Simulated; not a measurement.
BaSn₂: course of a relaxation

These are results of an electronic-structure code, DFT PBE, scalar-relativistic, plane waves, PAW, not measurements. (420 eV cutoff, 9×9×6 k-mesh, Gaussian smearing of 0.01 eV, no spin polarisation)

What was changed: uniaxial strain along c, with a, b and atoms relaxed: -2.0 %.

Input:

```yaml
crystal:
  lattice:
    - [4.7848222626, 0.0, 0.0]
    - [-2.3924111313, 4.143777632, 0.0]
    - [0.0, 0.0, 5.4595043805]
  atoms:
    - { symbol: Ba, position: [0.0, 0.0, 0.5] }
    - { symbol: Sn, position: [0.6666666667, 0.3333333333, 0.8954226839] }
    - { symbol: Sn, position: [0.3333333333, 0.6666666667, 0.1045773161] }
basis:
  ecutwfc: 420
kpoints:
  mp_grid: { grid: [9, 9, 6] }
hamiltonian:
  xc: pbe
scf:
  occupations: { method: gaussian, width: 0.01 }
output:
  forces: true
  stress: true
  eigenvalues: true
relax:
  adjacent_minimum: "off"
  f_tol: 0.008
  max_steps: 40
  cell: { stress_tol: 0.05, fix: [c, angles] }
```

F is the free energy. Steps run on the plane waves of an earlier cell, but the last one, and at times one on the way, on a freshly chosen basis, so a repeated geometry can differ a little in energy. The held parts of the cell keep their stress, so P needn't end at zero.

Steps:

| step | F − F(1) (eV) | largest force component (eV/Å) | V (Å³/atom) | P (GPa) |
| --- | --- | --- | --- | --- |
| 1 | 0.0000 | 0.027 | 36.082 | 0.19 |
| 2 | -0.0001 | 0.019 | 36.058 | 0.20 |
| 3 | -0.0001 | 0.000 | 36.070 | 0.19 |
| 4 | -0.0001 | 0.000 | 36.070 | 0.19 |

Relaxed structure:

```yaml
crystal:
  lattice:
    - [4.78399, 0.00000, 0.00000]
    - [-2.39200, 4.14306, 0.00000]
    - [0.00000, 0.00000, 5.45950]
  atoms:
    - { symbol: Ba, position: [0.00000, 0.00000, 0.50000] }
    - { symbol: Sn, position: [0.66667, 0.33333, 0.89475] }
    - { symbol: Sn, position: [0.33333, 0.66667, 0.10525] }
```

The structure is trigonal, space group P-3m1 (No. 164). Conventional cell: a = 4.784 Å, b = 4.784 Å, c = 5.460 Å, α = 90.00°, β = 90.00°, γ = 120.00°. Ba (site symmetry -3m) is surrounded by 6 Sn at 3.50 Å. Sn (site symmetry 3m) has 3 Sn at 2.99 Å as nearest neighbours.

The run converged. The run took of the order of 40 core-seconds.